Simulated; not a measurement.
**SCF settings and convergence: Co$_{2}$Si**

System: Co$_{2}$Si, a measured crystal structure (space group Pnma); the cell holds 12 atoms. Source: COD entry 9009209; it may be a high-temperature, high-pressure or metastable form.

```
Si Co
1.0
     4.91800    0.00000    0.00000
     0.00000    3.73800    0.00000
     0.00000    0.00000    7.10900
Si Co
4 8
Cartesian
  1.4656 2.8035 4.3436
  3.4524 0.9345 2.7654
  0.9934 0.9345 0.7891
  3.9246 2.8035 6.3199
  4.7311 2.8035 1.5498
  0.1869 0.9345 5.5592
  2.6459 0.9345 5.1043
  2.2721 2.8035 2.0047
  4.0623 2.8035 3.9953
  0.8557 0.9345 3.1137
  3.3147 0.9345 0.4408
  1.6033 2.8035 6.6682
```

Numbers behind element symbols give the atom's place in this list.

These are results of DFT, PBE, PAW, plane waves, scalar-relativistic, not measurements.

* Plane-wave cutoff: 420 eV
* k-point mesh: 4×5×3 (Γ-centred)
* Occupations: Fermi–Dirac smearing, 0.05 eV
* Valence electrons: 152
* Spin: collinear, starting moments Co5 3.00, Co6 3.00, Co7 3.00, Co8 3.00, Co9 3.00, Co10 3.00, Co11 3.00, Co12 3.00 μB

Moments by site are taken inside atomic spheres; the rest lies between them.

The starting density is a sum of atomic densities. β is the mixing step of the charge; the magnetisation has a step of its own, which the program sets unless it is named.

A small moment in a metal is sensitive to the mesh and the smearing. Only one magnetic start was run, with no search, so the state need not be the lowest.

The run was started with:
```sh
dft run input.yaml --threads 2 --pin off --max-ram 5120MiB --backend cpu --events-out ev --progress --plain --runs-dir out
```

Machine: 2 threads of Arm Neoverse V1 (shared host).

Each row changes the named settings. The search for lower states is off throughout, and rows that name a mixer don't switch to direct minimisation unless they say so. “A, then B” is a new run with the settings A changed by B. Counts include iterations that the program adds to test a close or to solve more bands, and some failed runs stop two short of their limit.

| settings | iteration limit | outcome | wall time (s) | result against the default run |
| --- | --- | --- | --- | --- |
| default SCF settings | default | converged in 19 iterations | 29 | reference |
| linear mixing, β 0.5, no preconditioner | 60 | not converged after 60 iterations | 530 | cycles |
| linear mixing, β 0.5, no preconditioner, then Kerker preconditioner added | 60 | not converged after 60 iterations | 220 | cycles |
| linear mixing, β 0.5, no preconditioner, then a switch to direct minimisation allowed after 20 iterations, with a limit of 60 | 60 | converged in 31 iterations | 560 | the same free energy |
| linear mixing, β 0.5, no preconditioner, then mixing history raised to 8 | 60 | converged in 25 iterations | 39 | the same free energy |
| linear mixing, β 0.5, no preconditioner, then β lowered to 0.125 | 60 | not converged after 60 iterations | 140 | cycles |
| linear mixing, β 1.0, Kerker | 60 | not converged after 60 iterations | 460 | cycles |
| linear mixing, β 1.0, Kerker, then mixing history raised to 8 | 60 | converged in 27 iterations | 45 | the same free energy |
| linear mixing, β 1.0, Kerker, then β lowered to 0.25 | 60 | not converged after 60 iterations | 120 | cycles |
| linear mixing, β 1.0, Kerker, then a switch to direct minimisation allowed after 20 iterations, with a limit of 60 | 60 | converged in 32 iterations | 580 | the same free energy |

With the default settings (MSR1 mixing, preconditioner Kerker) the run converges, ferromagnetic, site moments Co5 0.53, Co6 0.53, Co7 0.53, Co8 0.53, Co9 0.31, Co10 0.31, Co11 0.31, Co12 0.31 μB, total 3.02 μB per cell, no gap on the k-mesh. At the default threshold and band count the same state takes 19 iterations at best (“default SCF settings”) and 32 at worst (“linear mixing, β 1.0, Kerker, then a switch to direct minimisation allowed after 20 iterations, with a limit of 60”). 5 of 10 runs gave no result.
